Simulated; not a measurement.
A 14-atom cell of Mg2SnO4 (Fd-3m) from a materials database, relaxed with r2SCAN in a PAW code: it is cubic, Fd-3m (No. 227); a = 8.572 Å in the conventional setting, 11.25 Å³ an atom. Mg has 6 O at 2.08 Å; Sn has 4 O at 1.97 Å; O has 1 Sn at 1.97 Å and 3 Mg at 2.08 Å. The primitive cell holds 14 atoms in 157.46 Å³. (Simulation; spin polarisation is off.)

Computed values: HSE06 (4×4×4) gives a least gap of 3.77 eV, direct. In PBE's bands the lowest conduction level rises by 0.072 eV from Γ to the point 0.0733 1/Å along Γ–X; the direct gap at Γ is 2.15 eV. r2SCAN's ε∞ is 3.51.

Q: At what wavelength does absorption set in by HSE06, excitons left aside?

A: λ = 1239.84 eV nm/E: 329 nm for the least gap. That lies in the ultraviolet, so by this gap the crystal is transparent to visible light.

Q: Estimate the electron mass at Γ from the rise of PBE's conduction level.

A: A parabola gives m*/mₑ = (ħ²/2mₑ) k²/ΔE = 3.810 × 0.0733²/0.072 = 0.284. The band flattens away from Γ; with E(1 + E/E_g) = ħ²k²/2m* the mass at the edge is 0.284/(1 + 0.072/2.15) = 0.275 (1/E_g is only a rough value for the bending). It is PBE's mass, and a gap that is too small makes it too light.

Q: What refractive index and reflectivity at normal incidence follow, below the gap and above the phonons?

A: n = √3.51 = 1.873; R = ((n − 1)/(n + 1))² = (0.873/2.873)² = 9.2 % a face.

No spin-orbit coupling is included; it can move band edges with weight on the heavy atoms by tenths of an eV.

The meshes of the hybrids are coarse, so their gaps aren't converged to the digits shown.

For a response run the program warns that the ground state's bands aren't all converged, so ε∞ carries an extra error.

Time and hardware: 5 timed runs behind this (inputs of 14 atoms) took 6.5 to 84 s of wall time each (median 15 s), on one NVIDIA H100 GPU, with 2 threads of AMD EPYC 7R13 (Zen 3). For example: PBE band structure, 6.5 s; PBE relaxation, 8.7 s; r2SCAN relaxation, 15 s; HSE06 single point, 66 s. Each time covers all that its run computed. The hosts were shared, and the program was a development build.
